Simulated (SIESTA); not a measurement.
TePtSe under changes of volume

One of the cells (23.550 Å³/atom); the others are scaled copies at fixed shape and fractional positions:

```xyz
3
Lattice="3.9077 0.0000 0.0000 -1.9538 3.3841 0.0000 0.0000 0.0000 5.3424" Properties=species:S:1:pos:R:3 pbc="T T T"
Pt    0.0000    2.2561    5.3023
Te    0.0000    0.0000    1.3496
Se    1.9538    1.1280    4.0330
```

The cell comes from a database or a generator and needn't be the stable form of this composition.

```yaml
Program: SIESTA 5.4.2
Functional: LDA
Potentials_or_basis: PseudoDojo 0.4 standard (LDA files)
Basis: DZP (energy shift 0.003 Ry; two zetas on semicore shells)
Grid_cutoff: 800 Ry
Energy_shift: 0.003 Ry
k_mesh: 8 × 8 × 5
Occupations: fermi-dirac, width 0.05 eV
Spin: no spin polarisation
```

```csv
volume (Å³/atom),energy over the lowest point (meV/atom),pressure (GPa),largest force (eV/Å)
22.137,?,?,?
22.608,5.60,3.3,0.983
23.079,0.00,0.6,0.660
23.550,1.76,-1.7,0.367
24.021,10.02,-3.8,0.096
24.492,24.09,-5.7,0.170
24.962,43.30,-7.3,0.376
```

Q: What does the run at 22.137 Å³/atom give?

A: Energy over the lowest point 19.54 meV/atom; pressure 6.3 GPa; largest force 1.336 eV/Å.

Worked out: A Birch-Murnaghan fit of order 3 (a polynomial in V^(-2/3)) to the other rows has its minimum at 23.20 Å³/atom with B0 = V·E''(V) = 119 GPa and B' = 4.7 at fixed shape and positions, which overstates the stiffness. It gives 19.42 meV/atom at 22.137 Å³/atom, against the run's 19.54, and -dE/dV = 6.2 GPa, against 6.3.

Energies are extrapolated to zero smearing.

Caveats: short orbitals over semicore shells can move pressures by several GPa; the basis of atomic orbitals isn't converged, which shifts pressures, moduli and gaps; forces of over 1 eV/Å show positions far from the minimum, so gaps and moduli don't describe the material at rest (some runs).

Run times: 7 timed runs behind this (LDA single point; inputs of 3 atoms) took 53 to 58 s of wall time each (median 55 s), on one thread of Arm Neoverse V2. Launch command of the longest: `siesta < TePtSe.fdf > TePtSe.out 2>&1`. The hosts were shared, so the times are rough.
